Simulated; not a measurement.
**SrPb3: stress in a strained cell**

Aim: deform SrPb3 (equal xx and yy strain of -1 %) and compute stress, forces and field gradients with LAPW, PAW and all-electron datasets made for the crystal.

Method: DFT LDA, scalar-relativistic.

## Step 1: The starting structure

Symmetry: P4/mmm, No. 123, tetragonal system. Conventional cell: a = 4.955 Å, b = 4.955 Å, c = 5.025 Å, α = 90.00°, β = 90.00°, γ = 90.00°. Around Sr (site symmetry 4/mmm) lie 12 Pb at 3.50 to 3.53 Å. Pb (site symmetry 4/mmm) is surrounded by 4 Sr at 3.50 Å and 8 Pb at 3.53 Å. Around Pb (site symmetry mmm) lie 8 Pb at 3.50 to 3.53 Å and 4 Sr at 3.53 Å.

As a file:

```
CELL_PARAMETERS angstrom
4.95500 0.00000 0.00000
0.00000 4.95500 0.00000
0.00000 0.00000 5.02500
ATOMIC_POSITIONS crystal
Sr 0.00000 0.00000 0.00000
Pb 0.50000 0.50000 0.00000
Pb 0.00000 0.50000 0.50000
Pb 0.50000 0.00000 0.50000
```

Atoms are numbered in the order of the input: Sr1, Pb2, Pb3, Pb4.

## Step 2: After the deformation

Space group P4/mmm before, P4/mmm after.

## Step 3: LAPW, all electrons

Input file input.yaml:

```yaml
crystal:
  lattice:
    - [4.90545, 0.0, 0.0]
    - [0.0, 4.90545, 0.0]
    - [0.0, 0.0, 5.025]
  atoms:
    - { symbol: Sr, position: [0.0, 0.0, 0.0] }
    - { symbol: Pb, position: [0.5, 0.5, 0.0] }
    - { symbol: Pb, position: [0.0, 0.5, 0.5] }
    - { symbol: Pb, position: [0.5, 0.0, 0.5] }
kpoints:
  mp_grid: { grid: [7, 7, 7] }
  band_path:
    path:
      - [0.0, 0.0, 0.0]
      - [0.0, 0.5, 0.0]
      - [0.5, 0.5, 0.0]
      - [0.0, 0.0, 0.0]
      - [0.0, 0.0, 0.5]
      - [0.0, 0.5, 0.5]
      - [0.5, 0.5, 0.5]
      - [0.0, 0.0, 0.5]
      - [0.0, 0.5, 0.0]
    npoints: 5
scf:
  occupations: { method: fermi_dirac, width: 0.03 }
hamiltonian:
  xc: lda
  pseudopotentials: { kind: all_electron, lapw: { basis_error: 0.001 } }
output:
  forces: true
  stress: true
  eigenvalues: true
```

Run with:

```bash
dft run input.yaml --threads 1 --pin off --max-ram 4096MiB --backend cpu --events-out ev --progress --plain --runs-dir out
```

Log:

```text
LAPW: plane waves up to 6.440 Å⁻¹, error target 1.0e-3 eV per atom; small_component_spin mean_spin; Sr in spheres of 1.734 Å, 20 of its electrons in bands, Dirac shells []; Pb in spheres of 1.734 Å, 36 of its electrons in bands, Dirac shells []
Engine: dft
Pseudopotentials: kind: all_electron
Pseudopotential: Sr, LAPW, valence charge 20, Koelling and Harmon's equation, gaussian nucleus
Pseudopotential: Pb, LAPW, valence charge 36, Koelling and Harmon's equation, gaussian nucleus
Functional definition: SPW92
  exchange = slater_x
  correlation = pw_c
Crystal: 4 atoms, lattice volume = 120.919 Å³
Basis set: ecut = 158.03531678072463 eV, 539 PW (Γ), exchange–correlation at level 2
Bands: 77, of which v1, the nominal top of the filled ones, is band 64 counted from 1 (63 counted from 0)
Symmetry: 16 space group operations
Space group: P4/mmm (ITA 123), of the structure as read, at distance tolerance 4.9e-5 Å
k-points: 40 of 343
Non-local potential: Sr, projectors of the file, none
Non-local potential: Pb, projectors of the file, none
Initial density: superposition of atomic densities (chi_scale 0.1, normalization cell, long waves kept (reshape's long-wave potential 0.00 eV rms))
Initial wavefunctions: plane waves of lowest kinetic energy (no species holds an atomic orbital)
Functional: x = slater, c = lda
iter 1 solved again at ethr=8.54e-5 eV; its pass at ethr=1.00e-1 eV (dr2=1.09e-1 eV) is discarded
SCF iter   1: F=—  HF=-1789709.398925 eV  |F-HF|=—  |Δ(HF+E_count)|=         —  Δρ=5.79e-3  dr2=1.09e-1  ethr=8.54e-5  ⟨swp⟩=3.0  Hψ=19064  notcnv=0
preconditioner: auto → Kerker (q_TF=auto, 2.754 Å⁻¹)  [metal: Δε(μ)=0.038 eV  Ē_g=17.716 eV  σ=0.030 eV  W_gap=0.30  n_scr=32 (ndim 8)  ℏωp=23.9 eV  f_vac=0.002  D(μ)=1.98/eV (n_scr^D=6)]
SCF iter   2: F=—  HF=-1789709.290373 eV  |F-HF|=—  |Δ(HF+E_count)|=   1.09e-1  Δρ=3.89e-3  dr2=4.47e-2  ethr=8.54e-5  ⟨swp⟩=2.1  Hψ=9762  notcnv=0
SCF iter   3: F=—  HF=-1789709.279864 eV  |F-HF|=—  |Δ(HF+E_count)|=   1.05e-2  Δρ=2.78e-3  dr2=2.34e-2  ethr=3.49e-5  ⟨swp⟩=2.0  Hψ=9272  notcnv=0
SCF iter   4: F=—  HF=-1789709.275559 eV  |F-HF|=—  |Δ(HF+E_count)|=   4.31e-3  Δρ=1.50e-3  dr2=7.10e-3  ethr=1.83e-5  ⟨swp⟩=2.0  Hψ=9163  notcnv=0
SCF iter   5: F=—  HF=-1789709.273599 eV  |F-HF|=—  |Δ(HF+E_count)|=   1.96e-3  Δρ=4.96e-4  dr2=7.78e-4  ethr=5.54e-6  ⟨swp⟩=2.0  Hψ=9246  notcnv=0
iter 6 solved again at ethr=4.47e-8 eV; its pass at ethr=6.07e-7 eV (dr2=5.72e-5 eV) is discarded
SCF iter   6: F=—  HF=-1789709.273384 eV  |F-HF|=—  |Δ(HF+E_count)|=   2.15e-4  Δρ=1.84e-4  dr2=5.72e-5  ethr=4.47e-8  ⟨swp⟩=2.0  Hψ=15550  notcnv=0
SCF iter   7: F=—  HF=-1789709.273392 eV  |F-HF|=—  |Δ(HF+E_count)|=   8.47e-6  Δρ=7.59e-5  dr2=1.34e-5  ethr=4.47e-8  ⟨swp⟩=2.1  Hψ=9257  notcnv=0
SCF iter   8: F=—  HF=-1789709.273395 eV  |F-HF|=—  |Δ(HF+E_count)|=   2.09e-6  Δρ=2.66e-5  dr2=3.14e-6  ethr=1.04e-8  ⟨swp⟩=2.0  Hψ=9254  notcnv=0
SCF iter   9: F=—  HF=-1789709.273392 eV  |F-HF|=—  |Δ(HF+E_count)|=   2.21e-6  Δρ=1.99e-5  dr2=1.87e-6  ethr=2.45e-9  ⟨swp⟩=2.0  Hψ=9254  notcnv=0
SCF iter  10: F=—  HF=-1789709.273392 eV  |F-HF|=—  |Δ(HF+E_count)|=   2.35e-7  Δρ=1.29e-5  dr2=8.11e-7  ethr=1.46e-9  ⟨swp⟩=2.0  Hψ=9254  notcnv=0
SCF iter  11: F=—  HF=-1789709.273392 eV  |F-HF|=—  |Δ(HF+E_count)|=   1.52e-7  Δρ=5.65e-6  dr2=1.37e-7  ethr=6.34e-10  ⟨swp⟩=2.0  Hψ=9254  notcnv=0
SCF iter  12: F=-1789709.273392 eV  HF=-1789709.273392 eV  |F-HF|=1.86e-9  |Δ(HF+E_count)|=   1.16e-7  Δρ=2.02e-6  dr2=4.41e-9  ethr=1.07e-10  ⟨swp⟩=2.0  Hψ=9255  notcnv=0
SCF 1 converged in 12 iterations: F = -1789709.273392 eV  dr2 = 4.41e-9
NSCF: frozen V_eff on 41 k-points
SCF converged after 12 iterations
Free energy (F): -1789709.273392 eV
Harris-Foulkes:  -1789709.273392 eV  (|F-HF|=1.86e-9)
Internal energy: -1789709.265690 eV  (E = F + TS)
E sigma→0 (E₀):  -1789709.269541 eV
Entropy (-TS):   -0.007702 eV (-1.925 meV/atom)
Fermi energy:    14.372844 eV
--- Per-component energies (eV) ---
  E_band       = -7838.900126
  E_kinetic    = 2052249.729775
  E_xc         = -33586.064071
  E_electrostatic = -3808372.931394  (all electrons and nuclei)
  E_smearing   = -0.007702  (= −TS)
  E_closure    = 0.000000  (closes the sum)
  E_atoms      = -1789692.966932  (free atoms, spherical and without spin; not in F)
  Σ components = -1789709.273392   (vs F -1789709.273392, Δ=0.00e0)
  Basis errors (estimates in eV, not in F): energy 1.8e-4 per atom: plane waves 1.6e-4 (8.0e-5 summed), levels above the bands 7.4e-123, relativity 5.7e-9, radial functions 2.4e-5, core shells 6.9e-7; eigenvalues (radial functions only) 2.1e-6; not estimated: angular momenta, meshes, grids; target (lapw.basis_error) 1.0e-3; muffin-tin radii Sr 1.734 Å, Pb 1.734 Å
--- Forces (eV/Å), atoms counted from 1 ---
  atom   1  Sr     0.00000000     0.00000000     0.00000000
  atom   2  Pb     0.00000000     0.00000000     0.00000000
  atom   3  Pb    -0.00000000     0.00000000     0.00000000
  atom   4  Pb    -0.00000000     0.00000000     0.00000000
  max |Σ_I F_I| component: 1.50e-29 eV/Å
--- Stress (GPa, compression-positive) ---
       -1.542603      -0.000000      -0.000000
       -0.000000      -1.542603      -0.000000
       -0.000000      -0.000000      -2.172823
  P = ⅓ Tr σ = -1.7527 GPa (-17.527 kbar)
--- Band table (eV; the first three rows and the last of 40) ---
  k-point 0: bands = ["-125.2270", "-125.2269", "-125.2245", "-114.3735", "-114.3735", "-114.3724", "-114.3706", "-114.3706", "-114.3704", "-114.3704", "-114.3690", "-114.3690", "-114.3633", "-114.3633", "-114.3613", "-114.3613", "-114.3608", "-114.3587", "-114.3515", "-114.3515", "-114.3515", "-114.3515", "-114.3473", "-114.3473", "-108.2238", "-108.2228", "-108.2227", "-108.2227", "-108.2218", "-66.9339", "-66.9339", "-66.9332", "-66.9106", "-66.9106", "-66.9095", "-66.9093", "-66.9066", "-66.9066", "-21.0643", "-3.1730", "-3.1636", "-3.1636", "-2.6336", "-2.6136", "-2.6136", "-2.5987", "-2.4857", "-2.4732", "-2.3996", "-2.3933", "-2.3933", "-2.3354", "-2.3213", "-2.2253", "-2.2031", "-2.2031", "-2.1862", "3.3055", "7.3846", "7.5804", "11.8667", "12.0486", "12.0486", "16.2736", "16.2941", "16.2941", "16.6577", "16.9692", "17.1889", "17.4822", "17.4822", "17.5804", "18.8896", "18.9596", "18.9596", "22.5255", "24.0318"]
  k-point 1: bands = ["-125.2270", "-125.2269", "-125.2245", "-114.3735", "-114.3735", "-114.3724", "-114.3706", "-114.3706", "-114.3704", "-114.3704", "-114.3690", "-114.3690", "-114.3633", "-114.3633", "-114.3613", "-114.3613", "-114.3608", "-114.3587", "-114.3515", "-114.3515", "-114.3515", "-114.3515", "-114.3473", "-114.3473", "-108.2238", "-108.2228", "-108.2227", "-108.2227", "-108.2218", "-66.9338", "-66.9338", "-66.9332", "-66.9106", "-66.9106", "-66.9095", "-66.9093", "-66.9066", "-66.9066", "-21.0642", "-3.1949", "-3.1776", "-3.1776", "-2.6308", "-2.5912", "-2.5912", "-2.5795", "-2.4807", "-2.4618", "-2.4024", "-2.3811", "-2.3811", "-2.3428", "-2.3212", "-2.2350", "-2.2234", "-2.2234", "-2.1862", "3.4318", "7.0313", "7.6130", "12.1214", "12.1214", "12.1936", "15.1801", "15.7472", "15.7472", "16.9914", "17.2549", "17.5957", "18.2456", "18.2456", "18.2885", "18.3195", "18.6926", "18.6926", "23.1750", "23.1859"]
  k-point 2: bands = ["-125.2270", "-125.2269", "-125.2245", "-114.3735", "-114.3735", "-114.3724", "-114.3706", "-114.3706", "-114.3704", "-114.3704", "-114.3690", "-114.3690", "-114.3633", "-114.3633", "-114.3613", "-114.3613", "-114.3608", "-114.3587", "-114.3515", "-114.3515", "-114.3515", "-114.3515", "-114.3473", "-114.3473", "-108.2238", "-108.2228", "-108.2227", "-108.2227", "-108.2218", "-66.9338", "-66.9338", "-66.9332", "-66.9106", "-66.9106", "-66.9095", "-66.9093", "-66.9066", "-66.9066", "-21.0638", "-3.2410", "-3.2067", "-3.2067", "-2.6243", "-2.5330", "-2.5321", "-2.5321", "-2.4694", "-2.4315", "-2.4089", "-2.3658", "-2.3548", "-2.3548", "-2.3212", "-2.2794", "-2.2794", "-2.2612", "-2.1862", "3.7930", "6.2542", "7.6904", "12.3011", "12.3011", "12.9310", "14.1690", "15.1001", "15.1001", "16.5847", "17.6313", "17.8544", "18.0942", "18.0942", "18.2383", "19.6133", "19.6133", "20.0183", "22.4273", "22.5064"]
  k-point 39: bands = ["-125.2270", "-125.2269", "-125.2245", "-114.3735", "-114.3735", "-114.3724", "-114.3706", "-114.3706", "-114.3704", "-114.3704", "-114.3690", "-114.3690", "-114.3633", "-114.3633", "-114.3613", "-114.3613", "-114.3608", "-114.3587", "-114.3515", "-114.3515", "-114.3515", "-114.3515", "-114.3473", "-114.3473", "-108.2238", "-108.2228", "-108.2227", "-108.2227", "-108.2218", "-66.9353", "-66.9328", "-66.9326", "-66.9117", "-66.9097", "-66.9096", "-66.9096", "-66.9064", "-66.9064", "-21.0620", "-3.2174", "-3.2016", "-3.2005", "-2.5342", "-2.5249", "-2.5157", "-2.5009", "-2.4969", "-2.4948", "-2.4754", "-2.3669", "-2.3648", "-2.3612", "-2.3539", "-2.3532", "-2.2395", "-2.2346", "-2.2227", "5.8236", "6.0878", "6.1056", "10.4469", "11.5663", "11.6666", "11.7141", "16.6563", "18.0352", "18.1584", "18.6385", "18.6970", "18.9394", "19.4253", "19.5083", "19.7612", "20.4136", "20.5073", "23.1663", "23.2748"]
```

Wall time 42 s (1 thread of Intel Xeon 6975P-C (Granite Rapids), shared host); peak memory 0.61 GiB.

In short: pressure -1.75 GPa; no gap.

## Step 4: PAW on the default files

Input file input.yaml:

```yaml
crystal:
  lattice:
    - [4.90545, 0.0, 0.0]
    - [0.0, 4.90545, 0.0]
    - [0.0, 0.0, 5.025]
  atoms:
    - { symbol: Sr, position: [0.0, 0.0, 0.0] }
    - { symbol: Pb, position: [0.5, 0.5, 0.0] }
    - { symbol: Pb, position: [0.0, 0.5, 0.5] }
    - { symbol: Pb, position: [0.5, 0.0, 0.5] }
kpoints:
  mp_grid: { grid: [7, 7, 7] }
scf:
  occupations: { method: fermi_dirac, width: 0.03 }
hamiltonian:
  xc: lda
  pseudopotentials: { kind: paw }
output:
  forces: true
  stress: true
  eigenvalues: true
  efg: { contact_densities: true }
  write_density: true
  write_potential: true
  elf: true
  volumetric_format: npy
```

Run with:

```bash
dft run input.yaml --threads 1 --pin off --max-ram 4096MiB --backend cpu --events-out ev --progress --plain --runs-dir out
```

Log:

```text
Sr, Pb: output.efg is read without spin–orbit coupling, which moves field gradients at and beside such atoms by some per cent and up to a factor of two; PAW files take it under magnetization.noncollinear and magnetization.spin_orbit
Engine: dft
Pseudopotentials: kind: paw
Pseudopotential: Sr, paw, valence charge 10, recommended cutoff 420 eV (normal)
Pseudopotential: Pb, paw, valence charge 14, recommended cutoff 420 eV (normal)
Functional definition: SPW92
  exchange = slater_x
  correlation = pw_c
Crystal: 4 atoms, lattice volume = 120.919 Å³
Basis set: ecut = 420 eV, 2373 PW (Γ)
Bands: 32, of which v1, the nominal top of the filled ones, is band 26 counted from 1 (25 counted from 0)
Symmetry: 16 space group operations
Space group: P4/mmm (ITA 123), of the structure as read, at distance tolerance 4.9e-5 Å
k-points: 40 of 343
Non-local potential: Sr, projectors of the file, l = 0: 3, l = 1: 2, l = 2: 2
Non-local potential: Pb, projectors of the file, l = 0: 2, l = 1: 2, l = 2: 2, l = 3: 2
PAW form: soft (Blöchl's): semilocal exchange-correlation on the pseudo side does not see the compensation charge
PAW frozen core: Sr, regenerated for the run's functional, and the local potential with it (the file was generated under x = pbe(κ = 0.804, μ = 0.2195149727645171), c = pbe(β = 0.06672455060314922))
PAW frozen core: Pb, regenerated for the run's functional, and the local potential with it (the file was generated under x = pbe(κ = 0.804, μ = 0.2195149727645171), c = pbe(β = 0.06672455060314922))
PAW one-centre angular grid: Sr, 110 points (default); XC on 64 Gauss nodes
PAW one-centre angular grid: Pb, 590 points (default); XC on 64 Gauss nodes
Initial density: superposition of atomic densities (neutral atoms: chi_scale 0, normalization atom), corrected by the library's trained network
Initial wavefunctions: pseudopotential atomic-orbital guess
Functional: x = slater, c = lda
SCF iter   1: F=—  HF=-38253.042655 eV  |F-HF|=—  |Δ(HF+E_count)|=         —  Δρ=5.18e-3  dr2=2.25e-2  ethr=1.77e-3  ⟨swp⟩=10.8  Hψ=7796  notcnv=0
preconditioner: auto → Kerker (q_TF=auto, 2.370 Å⁻¹)  [metal: Δε(μ)=0.054 eV  Ē_g=15.947 eV  σ=0.030 eV  W_gap=0.42  n_scr=26 (ndim 8)  ℏωp=23.9 eV  f_vac=0.000  D(μ)=2.75/eV (n_scr^D=18)]
SCF iter   2: F=—  HF=-38253.039811 eV  |F-HF|=—  |Δ(HF+E_count)|=   2.84e-3  Δρ=2.64e-3  dr2=6.70e-3  ethr=4.32e-5  ⟨swp⟩=2.6  Hψ=2202  notcnv=0  defer=30
SCF iter   3: F=—  HF=-38253.037699 eV  |F-HF|=—  |Δ(HF+E_count)|=   2.11e-3  Δρ=3.91e-4  dr2=7.00e-4  ethr=1.29e-5  ⟨swp⟩=3.0  Hψ=2227  notcnv=0  defer=30
SCF iter   4: F=—  HF=-38253.037458 eV  |F-HF|=—  |Δ(HF+E_count)|=   2.40e-4  Δρ=1.03e-4  dr2=1.71e-5  ethr=1.35e-6  ⟨swp⟩=2.0  Hψ=1575  notcnv=0  defer=30
SCF iter   5: F=—  HF=-38253.037458 eV  |F-HF|=—  |Δ(HF+E_count)|=   6.90e-7  Δρ=4.56e-5  dr2=1.02e-5  ethr=3.28e-8  ⟨swp⟩=2.0  Hψ=1517  notcnv=0  defer=31
SCF iter   6: F=—  HF=-38253.037455 eV  |F-HF|=—  |Δ(HF+E_count)|=   3.09e-6  Δρ=1.31e-5  dr2=4.81e-7  ethr=1.97e-8  ⟨swp⟩=2.0  Hψ=1548  notcnv=0  defer=31
SCF iter   7: F=-38253.037454 eV  HF=-38253.037454 eV  |F-HF|=3.12e-8  |Δ(HF+E_count)|=   9.86e-8  Δρ=4.52e-6  dr2=4.57e-8  ethr=1.92e-10  ⟨swp⟩=15.4  Hψ=10817  notcnv=0
SCF 1 converged in 7 iterations: F = -38253.037454 eV  dr2 = 4.57e-8
SCF converged after 7 iterations
Free energy (F): -38253.037454 eV
Harris-Foulkes:  -38253.037454 eV  (|F-HF|=3.12e-8)
Internal energy: -38253.029729 eV  (E = F + TS)
E sigma→0 (E₀):  -38253.033592 eV
Entropy (-TS):   -0.007726 eV (-1.931 meV/atom)
Fermi energy:    10.427635 eV
--- Per-component energies (eV) ---
  E_band       = -202.793568
  E_kinetic    = 1118.445459
  E_local      = -3731.485973  (includes V_loc(G=0)·N_el)
  E_nonlocal   = 1266.417394
  E_hartree    = 1383.129254
  E_xc         = -829.614154
  E_vxc        = -563.452849  (∫ρ·V_xc dr)
  E_paw        = -32908.012048  (= ΣΔE_a)
  E_vpaw       = -1058.971778  (= ΣTr[D̂ρ^β])
  E_aug_tail   = 0.000134  (compensation charges beyond the density's cutoff)
  E_ewald      = -4551.970790
  E_core_change = 0.060995  (= ΣΔE_core)
  E_smearing   = -0.007726  (= −TS)
  E_closure    = -0.000000  (closes the sum)
  Σ components = -38253.037454   (vs F -38253.037454, Δ=0.00e0)
--- Forces (eV/Å), atoms counted from 1 ---
  atom   1  Sr     0.00000000    -0.00000000    -0.00000000
  atom   2  Pb    -0.00000000    -0.00000000    -0.00000000
  atom   3  Pb     0.00000000    -0.00000000     0.00000000
  atom   4  Pb     0.00000000    -0.00000000    -0.00000000
  max |Σ_I F_I| component: 4.35e-28 eV/Å
--- Stress (GPa, compression-positive) ---
       -1.544689      -0.000000      -0.000000
       -0.000000      -1.544689      -0.000000
       -0.000000      -0.000000      -2.176807
  P = ⅓ Tr σ = -1.7554 GPa (-17.554 kbar)
--- PAW observables at the nuclei: V_zz in 10²¹ V/m², potentials from the cell's mean, atoms counted from 1 ---
  atom   1  Sr V_zz =    +0.506025   η = 0.0000   by run symmetry: allowed
            electrostatic potential = -5513.595929 V   contact ρ = 399269.878265 e/Å³
  atom   2  Pb V_zz =   +30.474122   η = 0.0000   by run symmetry: allowed
            electrostatic potential = -17481.033218 V   contact ρ = 16468965.554729 e/Å³
  atom   3  Pb V_zz =   +26.216543   η = 0.0248   by run symmetry: allowed
            electrostatic potential = -17481.031028 V   contact ρ = 16468971.539657 e/Å³
  atom   4  Pb V_zz =   +26.216543   η = 0.0248   by run symmetry: allowed
            electrostatic potential = -17481.031028 V   contact ρ = 16468971.539657 e/Å³
--- Band table (eV; the first three rows and the last of 40) ---
  k-point 0: bands = ["-25.0128", "-7.1197", "-7.1104", "-7.1104", "-6.5801", "-6.5600", "-6.5600", "-6.5459", "-6.4309", "-6.4183", "-6.3449", "-6.3387", "-6.3387", "-6.2828", "-6.2687", "-6.1706", "-6.1500", "-6.1500", "-6.1332", "-0.6397", "3.4377", "3.6333", "7.9218", "8.1037", "8.1037", "12.3296", "12.3501", "12.3501", "12.7116", "13.0225", "13.2420", "13.5372"]
  k-point 1: bands = ["-25.0126", "-7.1417", "-7.1244", "-7.1244", "-6.5774", "-6.5377", "-6.5377", "-6.5267", "-6.4259", "-6.4070", "-6.3476", "-6.3266", "-6.3266", "-6.2902", "-6.2686", "-6.1803", "-6.1703", "-6.1703", "-6.1332", "-0.5134", "3.0846", "3.6658", "8.1765", "8.1765", "8.2483", "11.2351", "11.8028", "11.8028", "13.0451", "13.3082", "13.6507", "14.3009"]
  k-point 2: bands = ["-25.0123", "-7.1877", "-7.1534", "-7.1534", "-6.5709", "-6.4803", "-6.4787", "-6.4787", "-6.4146", "-6.3766", "-6.3541", "-6.3132", "-6.3002", "-6.3002", "-6.2686", "-6.2262", "-6.2262", "-6.2065", "-6.1332", "-0.1523", "2.3081", "3.7432", "8.3562", "8.3562", "8.9849", "10.2241", "11.1555", "11.1555", "12.6381", "13.6864", "13.9086", "14.1491"]
  k-point 39: bands = ["-25.0105", "-7.1641", "-7.1484", "-7.1472", "-6.4810", "-6.4716", "-6.4625", "-6.4461", "-6.4430", "-6.4407", "-6.4212", "-6.3141", "-6.3103", "-6.3080", "-6.3001", "-6.2996", "-6.1856", "-6.1808", "-6.1688", "1.8776", "2.1417", "2.1595", "6.5018", "7.6213", "7.7216", "7.7691", "12.7111", "14.0894", "14.2123", "14.6927", "14.7514", "14.9925"]
```

It took 7.4 s on 1 thread of Intel Xeon 6975P-C (Granite Rapids), shared host; peak memory 0.54 GiB.

Read from it: pressure -1.76 GPa; no gap; Vzz Sr1 0.51 (η = 0.00), Pb2 30.5 (η = 0.00), Pb3 26.22 (η = 0.02) (10²¹ V/m²).

Density in a lattice plane of the grid's cell (edges 4.91 and 5.03 Å, at 0.000 of the third edge), which holds Sr and Pb.

Ten even steps from ' ' (0.05 e/Å³) to '@' (9.98 e/Å³):
```
::::::....                              ....::::
::::::..                                  ..::::
......                                      ....
                                                
                                                
                                                
                    ..........                  
                  ..::--==--::..                
                ..::==**##**==::..              
                ..--++%%@@%%++--..              
                ..::==**##**==::..              
                  ..::--==--::..                
                    ..........                  
                                                
                                                
                                                
......                                      ....
::::::..                                  ..::::
::::::....                              ....::::
....::::..                              ..::::..
```
Columns run along the first of these edges and rows up along the second, over one cell in 24 and 20 even steps from the bottom left corner. Atoms in the plane (fractional): Sr at (0.00, 0.00), Pb at (0.50, 0.50).

ELF in the same plane.

Ten even steps from '0' (0.00) to '9' (0.85):
```
248996200112221100269984
899984101122222110148999
999852001233333210025899
876410113344444331101467
221101234444444443210112
000012344444444444321000
001123444444444444432110
111234444431113444443211
112334444310001344443321
122334444200000244443322
112334444310001344443321
111234444431113444443211
001123444444444444432110
000012344444444444321000
221101234444444443210112
876410113344444331101467
999852001233333210025899
899984101122222110148999
248996200112221100269984
016997300111211100379961
```
Columns run along the first of these edges and rows up along the second, over one cell in 24 and 20 even steps from the bottom left corner. Atoms in the plane (fractional): Sr at (0.00, 0.00), Pb at (0.50, 0.50).

Both are smooth fields of the valence electrons: close to the nuclei they are not physical.

(Part 1 of 2 ends here.)
